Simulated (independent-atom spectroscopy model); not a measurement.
## Electron backscattering and penetration of PrBi₂Au

Material: PrBi₂Au, density 11.926 g/cm³ (from a cell in the Crystallography Open Database). Simulated by single-scattering Monte Carlo in a thick homogeneous target (6000 tracks per energy, so values carry statistical noise): Dirac partial-wave elastic cross sections of free atoms and continuous slowing down by the Joy-Luo formula, without straggling or secondary electrons. Tracks are followed down to 3 % of the beam energy or 100 eV, whichever is larger.

Input settings:

```yaml
task: "sem"
elements: ["Pr", "Bi", "Au"]
counts: [1, 2, 1]
density: 11.926   # g/cm^3
beam_energy: [2, 10, 50]   # keV
tilt: 45   # deg
```

Beam tilt 45° from the normal.

```
beam (keV)  backscatter coefficient  mean exit energy / beam energy  depth holding 99 % of tracks (nm)  median deposition depth (nm)  radius holding 90 % of exits (nm)
         2                     0.52                            0.74                                 32                           7.4                                 16
        10                     0.55                            0.79                                280                            74                                150
        50                     0.59                            0.82                               3400                           930                               1800
```

Run: 1.8 s of CPU time on 1 thread of Intel(R) Xeon(R) Processor @ 2.60GHz (shared host), peak memory 0.87 GiB.
